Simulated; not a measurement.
# HgPt: what the functional changes

Aim: hold the geometry of HgPt and change the functional (LDA, PBEsol, r²SCAN), with LAPW and PAW, to see how pressure and electronic structure move.

Program: an electronic-structure code. Level of theory: DFT, scalar-relativistic, functionals as named in each step. These are calculated values, not measurements.

1 further run of the same task is left out (it didn't finish).

## (1) Starting point

The structure is tetragonal, space group P4/mmm (No. 123). Conventional cell: a = 3.024 Å, b = 3.024 Å, c = 3.988 Å, α = 90.00°, β = 90.00°, γ = 90.00°. Hg (site symmetry 4/mmm) is surrounded by 8 Pt at 2.92 Å and 4 Hg at 3.02 Å. Pt (site symmetry 4/mmm) has 8 Hg at 2.92 Å and 4 Pt at 3.02 Å as nearest neighbours.

Coordinates:

```
CELL_PARAMETERS angstrom
3.02366 0.00000 0.00000
0.00000 3.02366 0.00000
0.00000 0.00000 3.98766
ATOMIC_POSITIONS crystal
Hg 0.00000 0.00000 0.00000
Pt 0.50000 0.50000 0.50000
```

Atoms are numbered in the order of the input: Hg1, Pt2.

## (2) LDA, LAPW

File input.yaml:

```yaml
crystal:
  lattice:
    - [3.023661, 0.0, 0.0]
    - [0.0, 3.023661, 0.0]
    - [0.0, 0.0, 3.98766]
  atoms:
    - { symbol: Hg, position: [0.0, 0.0, 0.0] }
    - { symbol: Pt, position: [0.5, 0.5, 0.5] }
kpoints:
  mp_grid: { grid: [12, 12, 9] }
  band_path:
    path:
      - [0.0, 0.0, 0.0]
      - [0.0, 0.5, 0.0]
      - [0.5, 0.5, 0.0]
      - [0.0, 0.0, 0.0]
      - [0.0, 0.0, 0.5]
      - [0.0, 0.5, 0.5]
      - [0.5, 0.5, 0.5]
      - [0.0, 0.0, 0.5]
      - [0.0, 0.5, 0.0]
    npoints: 5
scf:
  occupations: { method: fermi_dirac, width: 0.05 }
hamiltonian:
  xc: lda
  pseudopotentials: { kind: all_electron, lapw: { basis_error: 0.001 } }
output:
  forces: true
  stress: true
  eigenvalues: true
```

The run is started by

```
dft run input.yaml --threads 1 --pin off --max-ram 2048MiB --backend cpu --events-out ev --progress --plain --runs-dir out
```

## (3) LDA, PAW

Changes to input.yaml since step 2:

```diff
@@ -26,3 +26,3 @@
   xc: lda
-  pseudopotentials: { kind: all_electron, lapw: { basis_error: 0.001 } }
+  pseudopotentials: { kind: paw }
 output:
@@ -31 +31,6 @@
   eigenvalues: true
+  efg: { contact_densities: true }
+  write_density: true
+  write_potential: true
+  elf: true
+  volumetric_format: npy
```

## (4) PBEsol, LAPW

Changes to input.yaml since step 3:

```diff
@@ -25,4 +25,4 @@
 hamiltonian:
-  xc: lda
-  pseudopotentials: { kind: paw }
+  xc: pbesol
+  pseudopotentials: { kind: all_electron, lapw: { basis_error: 0.001 } }
 output:
@@ -31,6 +31 @@
   eigenvalues: true
-  efg: { contact_densities: true }
-  write_density: true
-  write_potential: true
-  elf: true
-  volumetric_format: npy
```

## (5) PBEsol, PAW

Changes to input.yaml since step 4:

```diff
@@ -26,3 +26,3 @@
   xc: pbesol
-  pseudopotentials: { kind: all_electron, lapw: { basis_error: 0.001 } }
+  pseudopotentials: { kind: paw }
 output:
@@ -31 +31,2 @@
   eigenvalues: true
+  efg: { contact_densities: true }
```

## (6) r²SCAN, LAPW

Changes to input.yaml since step 5:

```diff
@@ -25,4 +25,4 @@
 hamiltonian:
-  xc: pbesol
-  pseudopotentials: { kind: paw }
+  xc: r2scan
+  pseudopotentials: { kind: all_electron, lapw: { basis_error: 0.001 } }
 output:
@@ -31,2 +31 @@
   eigenvalues: true
-  efg: { contact_densities: true }
```

## (7) r²SCAN, PAW

Changes to input.yaml since step 6:

```diff
@@ -26,3 +26,3 @@
   xc: r2scan
-  pseudopotentials: { kind: all_electron, lapw: { basis_error: 0.001 } }
+  pseudopotentials: { kind: paw }
 output:
@@ -31 +31,2 @@
   eigenvalues: true
+  efg: { contact_densities: true }
```

(Steps that only read results are left out.)

Before running it: what results should come out? Wanted: pressure, LDA; pressure, PBEsol; pressure, r²SCAN.

As calculated:

| quantity | value |
| --- | --- |
| pressure, LDA (LAPW) | -13.15 GPa |
| pressure, PBEsol (LAPW) | -9.12 GPa |
| pressure, r²SCAN (LAPW) | -5.25 GPa |

In words: LAPW pressures run LDA (-13.2 GPa) < PBEsol (-9.1 GPa) < r²SCAN (-5.2 GPa); a lower pressure means a smaller equilibrium volume. Over the pairs set side by side here (LDA, PBEsol, r²SCAN), PAW stays within 0.02 GPa of LAPW. Spin-orbit coupling is left out, though the cell holds Hg; in elements this heavy it can shift bands and gaps by tenths of an eV.

Cost: 6 timed runs behind this (inputs of 2 atoms) took 17 s to 2.3 min of wall time each (median 81 s), on one thread of Arm Neoverse N1. The hosts were shared, so the times are rough. The program was a development build.
